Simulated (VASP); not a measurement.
# NbH2 (Fm-3m) in VASP: notebook

Runs on NbH2. Level: PBE. Tasks: single point.

Everything below comes from runs of VASP 6.6.1. Logs are shortened: lines on timing, memory, paths and dates and some standing lists are left out, and cuts for length are marked.

## Step 1: Starting point

The structure is cubic, space group Fm-3m (No. 225). The conventional cell has a = 4.563 Å, b = 4.563 Å, c = 4.563 Å, α = 90.00°, β = 90.00°, γ = 90.00°. Nb (site symmetry m-3m) is surrounded by 8 H at 1.98 Å. H (site symmetry -43m) has 4 Nb at 1.98 Å as nearest neighbours.

## Step 2: Single point, PBE

Input file INCAR:

```
SYSTEM = NbH2
PREC     = Accurate       ! precision mode
ENCUT    = 700            ! plane-wave cutoff, eV
EDIFF    = 1E-6           ! SCF threshold, eV
ISMEAR   = 1              ! smearing method
SIGMA    = 0.15           ! smearing width, eV
LREAL    = .FALSE.        ! projectors in reciprocal space
LASPH    = .TRUE.         ! aspherical terms in the spheres
NELM     = 100            ! most SCF steps
ALGO     = Normal         ! electronic algorithm
ISIF     = 2              ! what is computed and relaxed
LWAVE    = .FALSE.        ! write WAVECAR
LCHARG   = .FALSE.        ! write CHGCAR
GGA      = PE             ! functional
ADDGRID  = .FALSE.
```

Input file KPOINTS:

```
Automatic mesh
0
G
  6 6 6
  0 0 0
```

Input file POSCAR:

```
NbH2
1.0
    0.0000000000      2.2815000000      2.2815000000
    2.2815000000      0.0000000000      2.2815000000
    2.2815000000      2.2815000000      0.0000000000
Nb H
1 2
Direct
    0.0024570000     -0.0038000000      0.0209360000
    0.7672060000      0.7617910000      0.7088750000
    0.2412590000      0.2701910000      0.2390720000
```

Potentials or basis: VASP PAW PBE potentials, release 64 (Nb_sv, H).

Launch:

```sh
> cat potpaw_PBE.64/Nb_sv/POTCAR potpaw_PBE.64/H/POTCAR > POTCAR
> mpirun -np 1 vasp_std > vasp.out
```

OUTCAR:

```text
SYSTEM = NbH2
   PREC = Accurate
   ENCUT = 700
   EDIFF = 1E-6
   ISMEAR = 1
   LREAL = .FALSE.
   LASPH = .TRUE.
   NELM = 100
   ISIF = 2
   GGA = PE

 Found    112 irreducible k-points:

 Following reciprocal coordinates:
            Coordinates               Weight
  0.000000  0.000000  0.000000      1.000000
  0.166667  0.000000  0.000000      2.000000
  0.000000  0.166667  0.000000      2.000000
  0.000000  0.000000  0.166667      2.000000
  0.166667  0.166667  0.166667      2.000000
  0.333333  0.000000  0.000000      2.000000
   k-points           NKPTS =    112   k-points in BZ     NKDIM =    112   number of bands    NBANDS=     11
   number of dos      NEDOS =    301   number of ions     NIONS =      3
   total plane-waves  NPLWV =  21952
   dimension x,y,z NGX =    28 NGY =   28 NGZ =   28
   dimension x,y,z NGXF=    56 NGYF=   56 NGZF=   56
   ions per type =               1   2
   NGX,Y,Z   is equivalent  to a cutoff of  14.43, 14.43, 14.43 a.u.
   NGXF,Y,Z  is equivalent  to a cutoff of  28.85, 28.85, 28.85 a.u.
 SYSTEM =  NbH2
   PREC   = accura    normal or accurate (medium, high low for compatibility)
   ISTART =      0    job   : 0-new  1-cont  2-samecut
   ICHARG =      2    charge: 1-file 2-atom 10-const
   ISPIN  =      1    spin polarized calculation?
   LNONCOLLINEAR =      F non collinear calculations
   LSORBIT =      F    spin-orbit coupling
   LASPH  =      T    aspherical Exc in radial PAW
   ENCUT  =  700.0 eV  51.45 Ry    7.17 a.u.   6.96  6.96  6.96*2*pi/ulx,y,z
   NELM   =    100;   NELMIN=  2; NELMDL= -5     # of ELM steps
   EDIFF  = 0.1E-05   stopping-criterion for ELM
   LREAL  =      F    real-space projection
[... 7 lines left out ...]
   TEBEG  =    0.0;   TEEND  =   0.0 temperature during run
   PSTRESS=    0.0 pullay stress
   NELECT =      15.0000    total number of electrons
   NUPDOWN=      -1.0000    fix difference up-down
   EMIN   =  10.00;   EMAX   =-10.00  energy-range for DOS
   EFERMI =   0.00;   METHOD = LEGACY
   ISMEAR =     1;   SIGMA  =   0.15  broadening in eV -4-tet -1-fermi 0-gaus
   EFERMI_NEDOS =   21; number of points for ismear=-14 and -15
   IALGO  =     38    algorithm
   IMIX   =      4    mixing-type and parameters
     AMIX     =   0.40;   BMIX     =  1.00
     AMIX_MAG =   1.60;   BMIX_MAG =  1.00
  volume/ion in A,a.u.               =       7.92        53.43
  Fermi-wavevector in a.u.,A,eV,Ry     =   1.404564  2.654241 26.841563  1.972799
  Thomas-Fermi vector in A             =   2.527113
   LORBIT       =      0    0 simple, 1 ext, 2 COOP (PROOUT), +10 PAW based schemes
   GGA     = PE    functional components
   LHFCALC =     F    Hartree Fock is set to
   AEXX    =    0.0000 exact exchange contribution
   IVDW    =     0    specifies the selected vdW correction
   LEPSILON=     F    determine dielectric tensor
   LRPA    =     F    only Hartree local field effects (RPA)
 non-spin polarized calculation
 Methfessel and Paxton  Order N= 1 SIGMA  =   0.15
  energy-cutoff  :      700.00
  volume of cell :       23.75
 maximum number of plane-waves:      1018
   NGX = 13   NGY = 13   NGZ = 13

 number of electron      15.0000000 magnetization

 Free energy of the ion-electron system (eV)
  ---------------------------------------------------
  ext. energy  EPLUGINS =         0.00000000
  ---------------------------------------------------
  free energy    TOTEN  =       -17.65831282 eV

  energy without entropy =      -17.65996539  energy(sigma->0) =      -17.65886368

 E-fermi :   9.7013     XC(G=0): -12.0135

 val. band max:        9.6949212551   @ k =   0.1667   0.0000   0.3333
 cond. band min:       9.8737444845   @ k =   0.0000   0.0000   0.0000
 fundamental gap:      0.1788232294
 Fermi energy:         9.7013312462

 k-point     1 :       0.0000    0.0000    0.0000
  band No.  band energies     occupation
      1     -45.4683      2.00000
      2     -21.2555      2.00000
      3     -21.2405      2.00000
      4     -21.2304      2.00000
      5      -0.7242      2.00000
      6       7.5576      2.00000
      7       8.6312      2.00000
      8       8.6566      2.00000
      9       9.8737     -0.06898
     10      11.2068     -0.00000
     11      11.2121     -0.00000

 k-point     2 :       0.1667    0.0000    0.0000
  band No.  band energies     occupation
      1     -45.4475      2.00000
      2     -21.4075      2.00000
      3     -21.2752      2.00000
      4     -21.2615      2.00000
      5      -0.0422      2.00000
      6       5.7736      2.00000
      7       8.8117      2.00000
      8       8.9267      2.00000
      9      11.0062     -0.00000
     10      11.0350     -0.00000
     11      12.6263     -0.00000

 k-point     3 :       0.0000    0.1667    0.0000
  band No.  band energies     occupation
      1     -45.4472      2.00000
      2     -21.4212      2.00000
      3     -21.2738      2.00000
      4     -21.2530      2.00000
      5      -0.0076      2.00000
      6       5.6779      2.00000
      7       8.8530      2.00000
      8       8.9587      2.00000
      9      10.9887     -0.00000
     10      11.0194     -0.00000
     11      12.7437      0.00000

 k-point     4 :       0.0000    0.0000    0.1667
  band No.  band energies     occupation
      1     -45.4471      2.00000
      2     -21.4356      2.00000
      3     -21.2625      2.00000
      4     -21.2521      2.00000
      5       0.0157      2.00000
      6       5.5843      2.00000
      7       8.9567      2.00000
      8       8.9679      2.00000
      9      11.0013     -0.00000
     10      11.0072     -0.00000
     11      12.7630      0.00000

 k-point     5 :       0.1667    0.1667    0.1667
  band No.  band energies     occupation
      1     -45.4474      2.00000
      2     -21.4149      2.00000
      3     -21.2759      2.00000
      4     -21.2549      2.00000
      5      -0.0284      2.00000
      6       5.7275      2.00000
      7       8.8493      2.00000
      8       8.9331      2.00000
      9      11.0034     -0.00000
     10      11.0291     -0.00000
     11      12.6622     -0.00000

 k-point     6 :       0.3333    0.0000    0.0000
  band No.  band energies     occupation
      1     -45.4055      2.00000
      2     -21.7420      2.00000
      3     -21.3191      2.00000
      4     -21.3038      2.00000
      5       1.1877      2.00000
      6       4.7064      2.00000
      7       8.9046      2.00000
      8       8.9346      2.00000
      9      11.6307     -0.00000
     10      11.7172     -0.00000
     11      14.8261      0.00000

 [... further k-points ...]

------------------------ aborting loop because EDIFF is reached ----------------------------------------

  FORCE on cell =-STRESS in cart. coord.  units (eV):
  Direction    XX          YY          ZZ          XY          YZ          ZX
  --------------------------------------------------------------------------------------
  -------------------------------------------------------------------------------------
  Total        0.0935022      0.0226392      0.1375976      0.3413747     -0.5418368     -0.1672683
  in kB        6.3072646      1.5271449      9.2817507     23.0276948    -36.5500266    -11.2832145
  external PRESSURE =       5.7053867 kB  Pullay stress =       0.0000000 kB

 VOLUME and BASIS-vectors are now :
 -----------------------------------------------------------------------------
  energy-cutoff  :      700.00
  volume of cell :       23.75
      direct lattice vectors                 reciprocal lattice vectors
     0.000000000  2.281500000  2.281500000    -0.219154065  0.219154065  0.219154065
     2.281500000  0.000000000  2.281500000     0.219154065 -0.219154065  0.219154065
     2.281500000  2.281500000  0.000000000     0.219154065  0.219154065 -0.219154065

 POSITION                                       TOTAL-FORCE (eV/Angst)
 -----------------------------------------------------------------------------------
      2.32060      0.05337      2.27844        -0.618421     -0.982563      0.600235
      3.35532      3.36768      3.48841         0.666016      0.608404     -0.542569
      1.16188      1.09588      1.16687        -0.047596      0.374159     -0.057666
 -----------------------------------------------------------------------------------
    total drift:                               -0.000009      0.000001     -0.000001

  FREE ENERGIE OF THE ION-ELECTRON SYSTEM (eV)
  ---------------------------------------------------
  free  energy   TOTEN  =       -17.6583128245 eV

  energy  without entropy=      -17.6599653945  energy(sigma->0) =      -17.65886368
```

Wall time 42 s (1 thread of Intel Xeon Platinum 8259CL at 2.50GHz (Skylake/Cascade Lake), shared host); peak memory 0.19 GiB.

These settings aren't checked as converged: the numbers below hold their error.

What came out:

| Item | Value |
| --- | --- |
| Free energy | -17.6583 eV |
| Pressure | 0.6 GPa |
| Largest force | 1.307 eV/Å |
| Band gap on the k mesh | none (metal or under the smearing width) |

Caveat: the k mesh is coarse (spacing up to 0.40 Å⁻¹), so the values aren't converged.

## Step 3: Single point, PBE

INCAR: that of step 2 with these lines changed.

```diff
@@ -2,3 +2,3 @@
 PREC     = Accurate       ! precision mode
-ENCUT    = 700            ! plane-wave cutoff, eV
+ENCUT    = 350            ! plane-wave cutoff, eV
 EDIFF    = 1E-6           ! SCF threshold, eV
```

Input file KPOINTS:

```
Automatic mesh
0
G
  9 9 9
  0 0 0
```

Input file POSCAR:

```
NbH2
1.0
    0.0000000000      2.2815000000      2.2815000000
    2.2815000000      0.0000000000      2.2815000000
    2.2815000000      2.2815000000      0.0000000000
Nb H
1 2
Direct
    0.0000000000      0.0000000000      0.0000000000
    0.7500000000      0.7500000000      0.7500000000
    0.2500000000      0.2500000000      0.2500000000
```

Potentials or basis: VASP PAW PBE potentials, release 64 (Nb_sv, H).

Launch:

```sh
> cat potpaw_PBE.64/Nb_sv/POTCAR potpaw_PBE.64/H/POTCAR > POTCAR
> mpirun -np 1 vasp_std > vasp.out
```

OUTCAR:

```text
SYSTEM = NbH2
   PREC = Accurate
   ENCUT = 350
   EDIFF = 1E-6
   ISMEAR = 1
   LREAL = .FALSE.
   LASPH = .TRUE.
   NELM = 100
   ISIF = 2
   GGA = PE

 Found     35 irreducible k-points:

 Following reciprocal coordinates:
            Coordinates               Weight
  0.000000  0.000000  0.000000      1.000000
  0.111111  0.000000  0.000000      8.000000
  0.222222  0.000000  0.000000      8.000000
  0.333333  0.000000  0.000000      8.000000
  0.444444  0.000000  0.000000      8.000000
  0.111111  0.111111  0.000000      6.000000
   k-points           NKPTS =     35   k-points in BZ     NKDIM =     35   number of bands    NBANDS=     11
   number of dos      NEDOS =    301   number of ions     NIONS =      3
   total plane-waves  NPLWV =   8000
   dimension x,y,z NGX =    20 NGY =   20 NGZ =   20
   dimension x,y,z NGXF=    40 NGYF=   40 NGZF=   40
   ions per type =               1   2
   NGX,Y,Z   is equivalent  to a cutoff of  10.30, 10.30, 10.30 a.u.
   NGXF,Y,Z  is equivalent  to a cutoff of  20.61, 20.61, 20.61 a.u.
 SYSTEM =  NbH2
   PREC   = accura    normal or accurate (medium, high low for compatibility)
   ISTART =      0    job   : 0-new  1-cont  2-samecut
   ICHARG =      2    charge: 1-file 2-atom 10-const
   ISPIN  =      1    spin polarized calculation?
   LNONCOLLINEAR =      F non collinear calculations
   LSORBIT =      F    spin-orbit coupling
   LASPH  =      T    aspherical Exc in radial PAW
   ENCUT  =  350.0 eV  25.72 Ry    5.07 a.u.   4.92  4.92  4.92*2*pi/ulx,y,z
   NELM   =    100;   NELMIN=  2; NELMDL= -5     # of ELM steps
   EDIFF  = 0.1E-05   stopping-criterion for ELM
   LREAL  =      F    real-space projection
[... 7 lines left out ...]
   TEBEG  =    0.0;   TEEND  =   0.0 temperature during run
   PSTRESS=    0.0 pullay stress
   NELECT =      15.0000    total number of electrons
   NUPDOWN=      -1.0000    fix difference up-down
   EMIN   =  10.00;   EMAX   =-10.00  energy-range for DOS
   EFERMI =   0.00;   METHOD = LEGACY
   ISMEAR =     1;   SIGMA  =   0.15  broadening in eV -4-tet -1-fermi 0-gaus
   EFERMI_NEDOS =   21; number of points for ismear=-14 and -15
   IALGO  =     38    algorithm
   IMIX   =      4    mixing-type and parameters
     AMIX     =   0.40;   BMIX     =  1.00
     AMIX_MAG =   1.60;   BMIX_MAG =  1.00
  volume/ion in A,a.u.               =       7.92        53.43
  Fermi-wavevector in a.u.,A,eV,Ry     =   1.404564  2.654241 26.841563  1.972799
  Thomas-Fermi vector in A             =   2.527113
   LORBIT       =      0    0 simple, 1 ext, 2 COOP (PROOUT), +10 PAW based schemes
   GGA     = PE    functional components
   LHFCALC =     F    Hartree Fock is set to
   AEXX    =    0.0000 exact exchange contribution
   IVDW    =     0    specifies the selected vdW correction
   LEPSILON=     F    determine dielectric tensor
   LRPA    =     F    only Hartree local field effects (RPA)
 non-spin polarized calculation
 Methfessel and Paxton  Order N= 1 SIGMA  =   0.15
  energy-cutoff  :      350.00
  volume of cell :       23.75
 maximum number of plane-waves:       365
   NGX =  9   NGY =  9   NGZ =  9

 number of electron      15.0000001 magnetization

 Free energy of the ion-electron system (eV)
  ---------------------------------------------------
  ext. energy  EPLUGINS =         0.00000000
  ---------------------------------------------------
  free energy    TOTEN  =       -17.69488913 eV

  energy without entropy =      -17.69598438  energy(sigma->0) =      -17.69525421

 E-fermi :   9.9242     XC(G=0): -12.0207

 val. band max:        9.8692970860   @ k =  -0.4444   0.2222   0.0000
 cond. band min:      10.0387373785   @ k =   0.4444   0.2222   0.0000
 fundamental gap:      0.1694402925
 Fermi energy:         9.9241665824

 k-point     1 :       0.0000    0.0000    0.0000
  band No.  band energies     occupation
      1     -45.4463      2.00000
      2     -21.2271      2.00000
      3     -21.2271      2.00000
      4     -21.2271      2.00000
      5      -0.7048      2.00000
      6       8.6355      2.00000
      7       8.6355      2.00000
      8       8.6355      2.00000
      9       8.7642      2.00000
     10      11.2307     -0.00000
     11      11.2307     -0.00000
[... 57 lines left out ...]
 k-point     6 :       0.1111    0.1111    0.0000
  band No.  band energies     occupation
      1     -45.4332      2.00000
      2     -21.3114      2.00000
      3     -21.2537      2.00000
      4     -21.2537      2.00000
      5      -0.2585      2.00000
      6       6.2815      2.00000
      7       8.9157      2.00000
      8       8.9157      2.00000
      9      10.6645     -0.00000
     10      11.3849     -0.00000
     11      11.5787     -0.00000

 [... further k-points ...]

------------------------ aborting loop because EDIFF is reached ----------------------------------------

  FORCE on cell =-STRESS in cart. coord.  units (eV):
  Direction    XX          YY          ZZ          XY          YZ          ZX
  --------------------------------------------------------------------------------------
  -------------------------------------------------------------------------------------
  Total       -0.3253204     -0.3253204     -0.3253204      0.0000000      0.0000000     -0.0000000
  in kB      -21.9447398    -21.9447398    -21.9447398      0.0000000      0.0000000     -0.0000000
  external PRESSURE =     -21.9447398 kB  Pullay stress =       0.0000000 kB

 VOLUME and BASIS-vectors are now :
 -----------------------------------------------------------------------------
  energy-cutoff  :      350.00
  volume of cell :       23.75
      direct lattice vectors                 reciprocal lattice vectors
     0.000000000  2.281500000  2.281500000    -0.219154065  0.219154065  0.219154065
     2.281500000  0.000000000  2.281500000     0.219154065 -0.219154065  0.219154065
     2.281500000  2.281500000  0.000000000     0.219154065  0.219154065 -0.219154065

 POSITION                                       TOTAL-FORCE (eV/Angst)
 -----------------------------------------------------------------------------------
      0.00000      0.00000      0.00000         0.000000      0.000000     -0.000000
      3.42225      3.42225      3.42225         0.000000     -0.000000     -0.000000
      1.14075      1.14075      1.14075        -0.000000      0.000000      0.000000
 -----------------------------------------------------------------------------------
    total drift:                                0.000000      0.000000      0.000000

  FREE ENERGIE OF THE ION-ELECTRON SYSTEM (eV)
  ---------------------------------------------------
  free  energy   TOTEN  =       -17.6948891274 eV

  energy  without entropy=      -17.6959843811  energy(sigma->0) =      -17.69525421
```

Wall time 5.9 s (1 thread of Intel Xeon Platinum 8259CL at 2.50GHz (Skylake/Cascade Lake), shared host); peak memory 0.12 GiB.

These settings aren't checked as converged: the numbers below hold their error.

Results:

- Free energy: -17.6949 eV
- Pressure: -2.2 GPa
- Band gap on the k mesh: none (metal or under the smearing width)

Caveat: the cutoff is under 1.25 times the usual one of these potentials, so pressure, stress and relaxed cells hold a basis-set (Pulay) error.
